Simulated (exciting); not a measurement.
# TiOs (Pm-3m) in exciting: reference runs

How does TiOs come out in PBEsol? The cell is run as given.

Everything below comes from runs of exciting sodium. Logs are shortened: lines on timing, memory, paths and dates and some standing lists are left out, and cuts for length are marked.

### 1 Starting point

Symmetry: Pm-3m, No. 221, cubic system. Conventional cell: a = 3.080 Å, b = 3.080 Å, c = 3.080 Å, α = 90.00°, β = 90.00°, γ = 90.00°. Os (site symmetry m-3m) has 8 Ti at 2.67 Å as nearest neighbours. Ti (site symmetry m-3m) has 8 Os at 2.67 Å as nearest neighbours.

### 2 Single point, PBEsol

input.xml reads:

```xml
<input>
  <title>TiOs</title>
  <structure speciespath="./" tshift="false">
    <crystal scale="1">
      <basevect>5.820356463847 0.000000000000 0.000000000000</basevect>
      <basevect>0.000000000000 5.820356463847 0.000000000000</basevect>
      <basevect>0.000000000000 0.000000000000 5.820356463847</basevect>
    </crystal>
    <species speciesfile="Os.xml" rmt="2.3">
      <atom coord="0.000000000000 0.000000000000 0.000000000000"/>
    </species>
    <species speciesfile="Ti.xml" rmt="2">
      <atom coord="0.500000000000 0.500000000000 0.500000000000"/>
    </species>
  </structure>
  <groundstate do="fromscratch" ngridk="9 9 9" rgkmax="9" gmaxvr="14" lmaxapw="10" lmaxmat="10" lmaxvr="8" xctype="GGA_PBE_SOL" stype="Fermi Dirac" swidth="0.00183747" nempty="18" ValenceRelativity="iora*" epsengy="1e-05" epspot="1e-05" maxscl="60" tforce="true" outputlevel="normal"/>
</input>
```

Potentials or basis: all-electron LAPW+lo, shipped species files, valence relativity iora*.

The run is started by

```console
$ OMP_NUM_THREADS=1 exciting_smp
```

INFO.OUT:

```text
================================================================================
EXCITING SODIUM started
[... 10 lines left out ...]

 Lattice vectors (cartesian) :
      5.8203564638      0.0000000000      0.0000000000
      0.0000000000      5.8203564638      0.0000000000
      0.0000000000      0.0000000000      5.8203564638

 Reciprocal lattice vectors (cartesian) :
      1.0795189859      0.0000000000      0.0000000000
      0.0000000000      1.0795189859      0.0000000000
      0.0000000000      0.0000000000      1.0795189859

 Unit cell volume                           :     197.1735930767
 Brillouin zone volume                      :       1.2580295849

 Species :    1 (Os)
     parameters loaded from                 :    Os.xml
     name                                   :    osmium
     nuclear charge                         :     -76.00000000
     electronic charge                      :      76.00000000
     atomic mass                            :  346768.07650000
     muffin-tin radius                      :       2.30000000
     # of radial points in muffin-tin       :     450

     atomic positions (lattice) :
       1 :   0.00000000  0.00000000  0.00000000

 Species :    2 (Ti)
     parameters loaded from                 :    Ti.xml
     name                                   :    titanium
     nuclear charge                         :     -22.00000000
     electronic charge                      :      22.00000000
     atomic mass                            :   87256.20311000
     muffin-tin radius                      :       2.00000000
     # of radial points in muffin-tin       :     350

     atomic positions (lattice) :
       1 :   0.50000000  0.50000000  0.50000000

 Total number of atoms per unit cell        :       2

 Spin treatment                             :    spin-unpolarised

 Number of Bravais lattice symmetries       :      48
 Number of crystal symmetries               :      48

 k-point grid                               :       9    9    9
 Total number of k-points                   :      35
 k-point set is reduced with crystal symmetries

 R^MT_min * |G+k|_max (rgkmax)              :       9.00000000
 Species with R^MT_min                      :       2 (Ti)
 Maximum |G+k| for APW functions            :       4.50000000
 Maximum |G| for potential and density      :      14.00000000

 G-vector grid sizes                        :      27    27    27
 Total number of G-vectors                  :    9093

 Maximum angular momentum used for
     APW functions                          :      10
     computing H and O matrix elements      :      10
     potential and density                  :       8
     inner part of muffin-tin               :       2

 Total nuclear charge                       :     -98.00000000
 Total electronic charge                    :      98.00000000
 Total core charge                          :      56.00000000
 Total valence charge                       :      42.00000000

 Number of empty states                     :      18
 Total number of valence states             :      40

 Maximum Hamiltonian size                   :     352
 Maximum number of plane-waves              :     312
 Total number of local-orbitals             :      40

 Exchange-correlation type                  :      22
     PBEsol, Phys. Rev. Lett. 100, 136406 (2008)
     Generalised gradient approximation (GGA)

 Smearing scheme                            :    Fermi-Dirac
 Smearing width                             :       0.00183747

 Using multisecant Broyden potential mixing
[... 6 lines left out ...]
* Groundstate module started                                                   *
********************************************************************************
 Output level for this task is set to normal

++++++++++++++++++++++++++++++++++++++++++++++++++++++++++++++++++++++++++++++++
[... 5 lines left out ...]
+ SCF iteration number :    1                                                  +
++++++++++++++++++++++++++++++++++++++++++++++++++++++++++++++++++++++++++++++++
 Total energy                               :    -18113.94406883
 _______________________________________________________________
 Fermi energy                               :         0.50897537
 Kinetic energy                             :     20480.56253862
 Coulomb energy                             :    -38217.47224304
 Exchange energy                            :      -370.71748028
 Correlation energy                         :        -6.31688413

 DOS at Fermi energy (states/Ha/cell)       :        11.05039877

 Electron charges :
     core                                   :        56.00000000
     core leakage                           :         0.00000173
     valence                                :        42.00000000
     interstitial                           :         5.16241452
     charge in muffin-tin spheres :
                  atom     1    Os          :        73.52343779
                  atom     2    Ti          :        19.31414770
     total charge in muffin-tins            :        92.83758548
     total charge                           :        98.00000000

++++++++++++++++++++++++++++++++++++++++++++++++++++++++++++++++++++++++++++++++
+ SCF iteration number :    2                                                  +
++++++++++++++++++++++++++++++++++++++++++++++++++++++++++++++++++++++++++++++++
 Total energy                               :    -18121.45799419
 _______________________________________________________________
 Fermi energy                               :         0.50229505
 Kinetic energy                             :     20477.53107801
 Coulomb energy                             :    -38221.73333536
 Exchange energy                            :      -370.93823421
 Correlation energy                         :        -6.31750262

 DOS at Fermi energy (states/Ha/cell)       :        19.55466303

 Electron charges :
     core                                   :        56.00000000
     core leakage                           :         0.00000168
     valence                                :        42.00000000
     interstitial                           :         5.04775013
     charge in muffin-tin spheres :
                  atom     1    Os          :        73.43977980
                  atom     2    Ti          :        19.51247006
     total charge in muffin-tins            :        92.95224987
     total charge                           :        98.00000000
[... 412 lines left out ...]
++++++++++++++++++++++++++++++++++++++++++++++++++++++++++++++++++++++++++++++++
+ SCF iteration number :   17                                                  +
++++++++++++++++++++++++++++++++++++++++++++++++++++++++++++++++++++++++++++++++
 Total energy                               :    -18129.96569240
 _______________________________________________________________
 Fermi energy                               :         0.50354222
 Kinetic energy                             :     20471.86760237
 Coulomb energy                             :    -38224.39790748
 Exchange energy                            :      -371.11713182
 Correlation energy                         :        -6.31825547

 DOS at Fermi energy (states/Ha/cell)       :        21.81065423

 Electron charges :
     core                                   :        56.00000000
     core leakage                           :         0.00000165
     valence                                :        42.00000000
     interstitial                           :         4.89522587
     charge in muffin-tin spheres :
                  atom     1    Os          :        73.57465498
                  atom     2    Ti          :        19.53011915
     total charge in muffin-tins            :        93.10477413
     total charge                           :        98.00000000

 RMS change in effective potential (target) :  0.503584E-08  ( 0.100000E-04)
 Absolute change in total energy   (target) :  0.997003E-06  ( 0.100000E-04)
 Charge distance                   (target) :  0.681119E-09  ( 0.100000E-04)
 Abs. change in max-nonIBS-force   (target) :   0.00000      ( 0.500000E-04)

++++++++++++++++++++++++++++++++++++++++++++++++++++++++++++++++++++++++++++++++
| Convergency criteria checked for the last 2 iterations                       +
| Convergence targets achieved. Performing final SCF iteration                 +
++++++++++++++++++++++++++++++++++++++++++++++++++++++++++++++++++++++++++++++++
 Total energy                               :    -18129.96569189
 _______________________________________________________________
 Fermi energy                               :         0.50354222
 Kinetic energy                             :     20471.86760279
 Coulomb energy                             :    -38224.39790739
 Exchange energy                            :      -371.11713182
 Correlation energy                         :        -6.31825547

 DOS at Fermi energy (states/Ha/cell)       :        21.81065330

 Electron charges :
     core                                   :        56.00000000
     core leakage                           :         0.00000165
     valence                                :        42.00000000
     interstitial                           :         4.89522587
     charge in muffin-tin spheres :
                  atom     1    Os          :        73.57465496
                  atom     2    Ti          :        19.53011917
     total charge in muffin-tins            :        93.10477413
     total charge                           :        98.00000000

++++++++++++++++++++++++++++++++++++++++++++++++++++++++++++++++++++++++++++++++
+ Self-consistent loop stopped                                                 +
++++++++++++++++++++++++++++++++++++++++++++++++++++++++++++++++++++++++++++++++
 STATE.OUT is written

--------------------------------------------------------------------------------
- Writing atomic positions and forces                                          -
--------------------------------------------------------------------------------

 Atomic positions (lattice) :
 atom     1  Os  :     0.00000000    0.00000000    0.00000000
 atom     2  Ti  :     0.50000000    0.50000000    0.50000000

 Total atomic forces including IBS (cartesian) :
 atom     1  Os  :    -0.00000000    0.00000000    0.00000000
 atom     2  Ti  :     0.00000000    0.00000000    0.00000000

 Atomic force components including IBS (cartesian) :
 atom     1  Os  :     0.00000000   -0.00000000    0.00000000   HF force
                 :    -0.00000000    0.00000000    0.00000000   core correction
                 :     0.00000000    0.00000000    0.00000000   IBS correction
 atom     2  Ti  :    -0.00000000    0.00000000    0.00000000   HF force
                 :     0.00000000    0.00000000    0.00000000   core correction
                 :    -0.00000000    0.00000000    0.00000000   IBS correction

********************************************************************************
* Groundstate module stopped                                                   *
********************************************************************************

--------------------------------------------------------------------------------
- CAUTION! Warnings have been written in file WARNING.OUT !                    -
--------------------------------------------------------------------------------
================================================================================
| EXCITING SODIUM stopped                                                      =
================================================================================
```

It took 3.8 min on 1 thread of Intel Xeon at 2.50GHz (Skylake/Cascade Lake), shared host; peak memory 0.13 GiB.

Results:

* Free energy: -493341.5052 eV
* Band gap on the k mesh: none (metal or under the smearing width)
* All electrons inside the program's atomic spheres: Os 73.57; Ti 19.53 (radii Os 2.3, Ti 2.0 bohr)

Caveat: the log's total energy holds no entropy term; the free energy is that total less TS from the occupations.
